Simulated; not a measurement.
Calculated O-17 NMR of the central transition for Li₂SnH₁₀O₈

Cell: a computed structure from the Materials Project (it need not be an observed phase), atoms as given.

Space group P2_1/c (No. 14); a = 6.0163, b = 10.2200, c = 5.9449 Å, β = 117.97°.

```csv
site,Wyckoff,site symmetry,x,y,z
Li,4e,1,0.8281,0.9348,0.6563
Sn,2b,-1,0.5000,0.0000,0.0000
H7,4e,1,0.4315,0.8761,0.6071
H11,4e,1,0.3461,0.2118,0.7093
H15,4e,1,0.1955,0.8009,0.8686
H19,4e,1,0.8558,0.1249,0.8509
H23,4e,1,0.0233,0.1318,0.6946
O27,4e,1,0.5871,0.8825,0.7695
O31,4e,1,0.2854,0.1207,0.6915
O35,4e,1,0.1736,0.8934,0.8992
O39,4e,1,0.8486,0.1299,0.6784
```

One atom of each set is listed.

All values are calculated (DFT, r2SCAN, plane waves and PAW, scalar-relativistic, 500 eV cutoff, Γ-centred 5×3×5 k-points, Fermi–Dirac smearing 0.02 eV), not measured.

O-17 has I = 5/2 and Q = -25.58 mb (Pyykkö 2018); at 18.8 T its Larmor frequency is ν₀ = 108.6 MHz. Only the quadrupole interaction is simulated: positions count from each site's isotropic chemical shift, and J coupling is left out, as are shift anisotropy and dipolar coupling, which fast spinning averages.

Q: Give C_Q, η, the quadrupolar product P_Q = |C_Q|(1 + η²/3)^½, the second-order isotropic shift and the breadth of the pattern (fast magic-angle spinning) for each O site.

A: 

```json
{"site": "O27", "first shell": "1 H at 0.98 Å, 1 Li at 1.94 Å, 1 Sn at 2.07 Å; also 1 H at 1.78 Å, 1 Li at 3.19 Å", "C_Q (MHz)": "-5.92", "η": "0.95", "P_Q (MHz)": "6.75", "δ_QIS (ppm)": "-23.2", "breadth (kHz)": "5.57"}
{"site": "O31", "first shell": "1 H at 0.99 Å, 1 Li at 1.93 Å, 1 Sn at 2.08 Å; also 1 H at 1.59 Å", "C_Q (MHz)": "-6.11", "η": "0.70", "P_Q (MHz)": "6.59", "δ_QIS (ppm)": "-22.1", "breadth (kHz)": "5.52"}
{"site": "O35", "first shell": "1 H at 0.98 Å, 1 Li at 1.94 Å, 1 Sn at 2.07 Å; also 1 H at 1.59 Å, 1 Li at 3.18 Å", "C_Q (MHz)": "-6.02", "η": "0.75", "P_Q (MHz)": "6.56", "δ_QIS (ppm)": "-21.9", "breadth (kHz)": "5.43"}
{"site": "O39", "first shell": "2 H at 1.01 Å, 1 Li at 2.00 Å; also 2 H at 1.74–1.77 Å", "C_Q (MHz)": "-6.20", "η": "0.99", "P_Q (MHz)": "7.15", "δ_QIS (ppm)": "-26.0", "breadth (kHz)": "6.19"}
```

δ_QIS = −(ν_Q²/30ν₀²)[I(I+1) − 3/4](1 + η²/3) × 10⁶ ppm with ν_Q = 3|C_Q|/[2I(2I−1)]; it falls as 1/B₀² in ppm, and the breadth as 1/B₀ in kHz.

Without spin–orbit coupling (the program notes it for Sn) the gradients can shift by some per cent, and by up to a factor of two, as the program warns.

The run took 1.9 min of wall time (1.9 min of CPU time) and 1.8 GiB at its peak, on 1 thread of Intel Xeon 6975P-C (Granite Rapids) (x86_64; 48 cores open to the job, memory cap 2.5 GiB, no GPU), a shared host with a load of 0.6 a core.
